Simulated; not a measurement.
Li2HN: field gradients at two levels of theory

Cell: a computed structure from the Materials Project (it need not be an observed phase) whose atoms were relaxed with PBE, the cell held.

```cif
data_Li2HN
_symmetry_space_group_name_H-M 'Pnma'
_symmetry_Int_Tables_number 62
_cell_length_a 7.8392
_cell_length_b 3.6005
_cell_length_c 4.9175
_cell_angle_alpha 90.000
_cell_angle_beta 90.000
_cell_angle_gamma 90.000
loop_
_atom_site_label
_atom_site_type_symbol
_atom_site_symmetry_multiplicity
_atom_site_Wyckoff_symbol
_atom_site_fract_x
_atom_site_fract_y
_atom_site_fract_z
Li1 Li 4 c 0.6013 0.2500 0.0387
Li5 Li 4 c 0.7034 0.2500 0.5931
H H 4 c 0.9212 0.2500 0.1099
N N 4 c 0.8516 0.2500 0.2894
```

One atom of each set is listed.

First run. Level of theory: DFT, PBE, plane waves and PAW, scalar-relativistic, 420 eV cutoff, Γ-centred 4×8×6 k-points, Fermi–Dirac smearing 0.02 eV.

```csv
site,V_zz (10²¹ V/m²),η
Li1,-0.10,0.83
Li5,0.40,0.14
H,3.60,0.02
N,6.13,0.16
```

Second run. The same atoms and settings, except that the gradients are read without the response of the frozen cores to their surroundings (frozen_core: stored), which the first run includes.

(1) What does the second run give?

Answers

(1) 

```csv
site,V_zz,η,change of V_zz
Li1,-0.10,0.83,0.00
Li5,0.40,0.14,0.00
H,3.60,0.02,0.00
N,6.36,0.16,+0.23
```

The largest change of V_zz is on N, from 6.13 to 6.36. In per cent, |V_zz| changes by 0 on H, +4 on N (all sites that start above 0.5).

For the first run: With these PAW files V_zz is typically within 2 to 3 % of all-electron values, but misses above 10 % occur on Li.

Timing: of two timed runs behind this (inputs of 16 atoms), the shorter needed 25 s of wall time and the longer 53 s, on one thread of Arm Neoverse V2. Launch command: `dft run input.yaml --threads 1 --pin off --max-ram 2560MiB --backend cpu --events-out ev --progress --plain --runs-dir out`. The hosts were shared, and the program was a development build.
